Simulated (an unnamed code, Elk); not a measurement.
**Do two all-electron codes agree on TiAu?**

```
CELL_PARAMETERS angstrom
3.25400 0.00000 0.00000
0.00000 3.25400 0.00000
0.00000 0.00000 3.25400
ATOMIC_POSITIONS crystal
Ti 0.50000 0.50000 0.50000
Au 0.00000 0.00000 0.00000
```

Atoms are numbered in the order listed.

The cell is COD entry 1510312, as deposited and not checked against the literature; nothing was relaxed.

Spin polarisation is left out, and whether a magnetic state lies lower isn't shown here.

No spin–orbit coupling, which matters for the heavy atoms here.

All numbers are computed: DFT, PBE, all-electron LAPW, scalar-relativistic (unnamed code); DFT, PBE, all-electron APW+lo, Dirac cores, scalar-relativistic bands (Elk 11.2.3 with local patches).

For LAPW: a Γ-centred 10×10×10 k mesh, Fermi–Dirac smearing of 0.08 eV, basis error target 1 meV/atom, no spin polarisation. Elk uses a Γ-centred 9×9×9 k mesh, Fermi–Dirac smearing of 0.0816 eV, R·Kmax = 8 on the mean sphere radius, lmax = 10.

Levels are in eV from the Fermi level of each run, named by the unnamed code's filling and matched by band index.

(1) Give the gap or its absence and band levels at some symmetry points as each program finds them.

(2) How closely do the listed levels (all under 8 eV) agree, and where least?

## Answers

(1) Gap: none: with an odd electron count and no spin polarisation the bands can't all be full, a metal in this set-up (in compounds, spin order or a distortion in a larger cell can open a gap).
| quantity | unnamed code | Elk | difference |
| --- | --- | --- | --- |
| third level below zero at R (0.500, 0.500, 0.500) | -1.882 | -1.899 | -0.017 |
| lowest empty level at R (0.500, 0.500, 0.500) | 2.193 | 2.179 | -0.014 |
| third empty level at R (0.500, 0.500, 0.500) | 2.370 | 2.357 | -0.013 |
| third level below zero at M (0.500, 0.500, 0.000) | -2.052 | -2.068 | -0.016 |
| highest filled level at M (0.500, 0.500, 0.000) | -0.306 | -0.326 | -0.020 |
| lowest empty level at M (0.500, 0.500, 0.000) | 0.706 | 0.692 | -0.014 |
| third empty level at M (0.500, 0.500, 0.000) | 1.931 | 1.934 | +0.003 |
| third level below zero at Γ (0.000, 0.000, 0.000) | -4.343 | -4.357 | -0.014 |
| lowest empty level at Γ (0.000, 0.000, 0.000) | 0.279 | 0.258 | -0.021 |
| third empty level at Γ (0.000, 0.000, 0.000) | 1.948 | 1.938 | -0.010 |

(2) On average within 14 meV; the largest difference is 21 meV, for the lowest empty level at Γ (0.000, 0.000, 0.000). Mesh, smearing or basis can differ between the runs, so the differences give a measure of numerical error and don't rank the programs.

Wall times with 2 atoms in the input: unnamed code, 30 s on one thread of AMD EPYC 7R13 (Zen 3). Each time covers all that its run computed. The hosts were shared, so the times are rough. The unnamed code was a development build.
